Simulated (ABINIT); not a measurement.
SiRu in ABINIT: convergence with boxcutmin

Input of the first run (boxcutmin 1.3); the others differ in this setting and in those tied to it:

The input run.abi:

```
pp_dirpath "./"
pseudos "44_Ru_16_2.3_2.5_pbe_n_v1.0.psp8, 14_Si_4_1.9_1.9_pbe_n_v1.0.psp8"

acell 3*1.0
rprim
     5.5106758377     0.0000000000     0.0000000000
     0.0000000000     5.5106758377     0.0000000000
     0.0000000000     0.0000000000     5.5106758377
ntypat 2
znucl 44 14
natom 2
typat 1 2
xred
    -0.0067620000    -0.0127270000    -0.0075110000
     0.4961870000     0.5127190000     0.5097410000
chkprim 0
chksymtnons 0
tolsym 1.0e-6

ecut 22.0

kptopt 1
ngkpt 6 6 6
nshiftk 1
shiftk 0.0 0.0 0.0

ixc 11

nband 14
occopt 7
tsmear 0.1 eV

nstep 100
tolvrs 1.0e-10
boxcutmin 1.3

iomode 3
prtwf 0
prtden 0
prteig 0
prtebands 0
enunit 2
```

Potentials or basis: SPMS NC PBE v1.0.

Run with:

```console
$ abinit run.abi > log 2>&1
```

The cell isn't the ideal one: atoms moved at random, drawn with an rms of 0.05 Å.

The cell comes from a database or a generator and needn't be the stable form of this composition.

Hardware: 1 thread of Arm Neoverse V1, with other jobs on the host.

Q: The values tried are 1.3, 1.5, 1.7, 1.85, 2, 2.3, 2.7, loosest first. From which on does the pressure stay within 0.1 GPa of the tightest run that finished?

A: From 1.5 on.

| boxcutmin | energy less the tightest run, at zero smearing (meV/atom) | pressure (GPa) | largest force (eV/Å) | SCF cycles | CPU time (s) | peak memory (GiB) |
| --- | --- | --- | --- | --- | --- | --- |
| 1.3 | -5.14 | 7.40 | 0.250 | 9 | 20 | 0.07 |
| 1.5 | -0.43 | 6.81 | 0.490 | 9 | 23 | 0.07 |
| 1.7 | -0.07 | 6.79 | 0.496 | 9 | 24 | 0.07 |
| 1.85 | 0.00 | 6.78 | 0.492 | 9 | 30 | 0.07 |
| 2 | 0.00 | 6.78 | 0.492 | 9 | 31 | 0.07 |
| 2.3 | 0.00 | 6.78 | 0.492 | 9 | 43 | 0.08 |
| 2.7 | 0.00 | 6.78 | 0.493 | 9 | 46 | 0.07 |

Against the tightest run, the energy stays within 1 meV/atom from 1.5 on; the largest force stays within 0.005 eV/Å from 1.5 on. The tightest run that finished is the yardstick and may itself not be fully converged.
